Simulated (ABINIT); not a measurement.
Runs of ABINIT 10.8.3 (patched build) on GdP. Symmetry: Fm-3m, No. 225, cubic system. The conventional cell has a = 5.740 Å, b = 5.740 Å, c = 5.740 Å, α = 90.00°, β = 90.00°, γ = 90.00°. Gd (site symmetry m-3m) has 6 P at 2.87 Å as nearest neighbours. P (site symmetry m-3m) has 6 Gd at 2.87 Å as nearest neighbours. The cell comes from a database or a generator and needn't be the stable form of this composition.

| task | level | U | k mesh | cutoff (eV) | fine-grid cutoff | double counting (usepawu) | occupation projector (dmatpuopt) | stop of the response cycle (tolvrs) | acoustic sum rule (asr) | gap on the mesh (eV) | pressure (GPa) | moment (μB) |
| --- | --- | --- | --- | --- | --- | --- | --- | --- | --- | --- | --- | --- |
| single point | LDA | - | 6 × 6 × 6 | 435 | 870.764 eV | - | - | - | - | none | -5.5 | 6.98 |
| phonons | LDA+U | Gd f U = 5 eV | 4 × 4 × 4, with 4 shifts | 544 | 1088.46 eV | 1 | 1 | 1e-08 | 1 | - | -4.6 | (b) |
| single point | LDA+U | Gd f U = 5 eV | 6 × 6 × 6 | 544 | 1088.46 eV | 1 | - | - | - | none | -4.5 | (c) |
| phonons | LDA+U | Gd f U = 5 eV | 4 × 4 × 4, with 4 shifts | 544 | 1088.46 eV | 4 | - | 1e-09 | 1 | - | -4.8 | 0.87 |
| single point | LDA+U | Gd f U = 5 eV | 6 × 6 × 6 | 544 | 1088.46 eV | 4 | - | - | - | none | (a) | 1.04 |

Alike in all rows: potentials or basis JTH PAW LDA v2.0; spin collinear, ferromagnetic start; cell as given; smearing fermi-dirac 0.05 eV.

Problem. Fill in the values left out.

Solution. (a) -5.4; (b) 7.00; (c) 1.02.

Caveats: spin-orbit coupling is left out, which moves the levels of the heavy elements; a cell with one magnetic atom can't hold antiferromagnetic order, which such compounds often take; the moment fell far below its start of 7 μB, so a state of higher moment may lie lower in energy (some runs); the mesh is coarse for a metal's response (some runs); the cell is more than 3 GPa from zero pressure, which shifts response properties (some runs); without U or exact exchange the f levels are misplaced, which can close gaps and shift moments and volumes (some runs).

A k mesh can miss the band edges, and the runs leave out spin-orbit coupling on Gd.

A gap of «none» marks a metal or a gap under the smearing width.

Not every run made on this cell is shown here.

Wall-clock times: LDA single point (2 atoms), 92 s; LDA+U single point (2 runs, 2 atoms), 2 to 2.4 min each; LDA+U phonon run (2 runs), 6.9 to 7.4 min each. They ran on one thread of various AMD EPYC, Arm Neoverse and Intel Xeon processors. This isn't a like-for-like benchmark. The hosts were shared with other jobs, which can slow a run.
